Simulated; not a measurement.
# CoS: levels along high-symmetry lines

```yaml
crystal:
  lattice:
    - [3.37700, 0.00000, 0.00000]
    - [-1.68850, 2.92457, 0.00000]
    - [0.00000, 0.00000, 5.15000]
  atoms:
    - { symbol: Co, position: [0.00000, 0.00000, 0.00000] }
    - { symbol: Co, position: [0.00000, 0.00000, 0.50000] }
    - { symbol: S, position: [0.33333, 0.66667, 0.25000] }
    - { symbol: S, position: [0.66667, 0.33333, 0.75000] }
```

Atom numbers follow the list: Co1, Co2, S3, S4.

The conventional cell has a = 3.377 Å, b = 3.377 Å, c = 5.150 Å, α = 90.00°, β = 90.00°, γ = 120.00°. Around Co (atom 1) lie 6 S at 2.34 Å and 2 Co at 2.58 Å. S (atom 3) has 6 Co at 2.34 Å as nearest neighbours.

The geometry is COD entry 1011037, unchecked; take it as a test cell. It is an old determination, and later ones may differ.

These are results of an electronic-structure code, DFT, PBE, all-electron LAPW, scalar-relativistic, not measurements.

Sampling and basis: a Γ-centred 12×12×7 k mesh, Fermi–Dirac smearing of 0.08 eV, basis error target 1 meV/atom, spin-polarised from start moments Co1 2, Co2 2 μB (the moments died away, and the run ended non-magnetic).

Points in fractions of the reciprocal vectors of this cell: Γ (0, 0, 0), M (0.5, 0, 0), K (0.333, 0.333, 0), A (0, 0, 0.5), L (0.5, 0, 0.5), H (0.333, 0.333, 0.5). The path joins them by straight lines in the order Γ–M–K–Γ–A–L–H–A–L; legs that retrace an earlier one aren't tabulated. Energies are in eV from the Fermi level.

Problem. Is there a gap?

Solution. none: bands cross the Fermi level, a metal.

Problem. List the levels between -8 and 6 eV at the symmetry points.

Solution. 
Γ: -5.16 (×2), -3.17, -2.29 (×2), -1.99 (×2), -1.81 (×2), -0.96, -0.86 (×2), 0.42, 2.25 (×2), 3.49, 5.29
M: -5.96, -5.26 (×2), -5.06, -4.17, -3.28, -1.32, -1.30, -1.29, -1.24, -0.81, -0.65, 0.00, 1.45, 2.26, 4.63, 5.32, 5.73
K: -7.70, -6.45 (×2), -5.06 (×2), -4.70, -2.14, -1.35 (×2), -1.08 (×2), -0.90, -0.12 (×2), 0.47 (×2), 3.57
A: -5.21 (×2), -4.26 (×4), -1.73 (×4), -1.20 (×2), 1.07 (×4), 5.67 (×2)
L: -7.85 (×2), -4.67 (×2), -4.44 (×2), -2.08 (×2), -1.10 (×2), -1.00 (×2), 0.13 (×2), 1.11 (×2), 3.88 (×2)
H: -7.04 (×2), -6.48 (×2), -4.45 (×2), -1.62 (×2), -1.50 (×2), -0.76 (×2), -0.64 (×2), 2.00 (×2), 5.82 (×2)

Time and hardware: the run behind this (4 atoms in its input) needed 2.8 min on one thread (processor not recorded). The program was a development build.
